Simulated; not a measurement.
**Notes on ZrV2**

```xyz
6
Lattice="0.0000 3.7410 3.7410 3.7410 0.0000 3.7410 3.7410 3.7410 0.0000" Properties=species:S:1:pos:R:3 pbc="T T T"
V     4.6763    4.6763    4.6763
V     4.6763    2.8058    2.8058
V     2.8058    2.8058    4.6763
V     2.8058    4.6763    2.8058
Zr    0.0000    0.0000    0.0000
Zr    1.8705    1.8705    1.8705
```

Level: PBE, no spin polarisation; 420 eV; 8×8×8 Γ-centred mesh; fermi-dirac occupations (width 0.1 eV); the program, fixed geometry.

Contacts: V–V at 2.65 Å: least valence density 0.28 e/Å³ and ELF 0.25 there. V–Zr at 3.10 Å: least valence density 0.18 e/Å³ and ELF 0.27 there. Zr–Zr at 3.24 Å: least valence density 0.15 e/Å³ and ELF 0.18 there. These are pseudo-fields; inside the PAW spheres they differ from the all-electron ones.
At the Fermi level: It is a metal, with about 14 states/eV a cell as the mean within 0.25 eV of the Fermi level, mostly V d (61 %) and Zr d (23 %).
Stress: The pressure is -5.9 GPa (compression positive), so with the atoms held at these fractions the cell would first shrink.
Charges: Bader charges in e: Zr +0.83, V -0.41. In the mean Zr gives up most and V takes most.

Origin: a database entry at a rescaled volume. Caveats: no spin polarisation, so a magnetic state may lie lower.

Timing: the run behind this (6 atoms in its input) took 21 s of wall time on one thread (processor not recorded). The program was a development build.
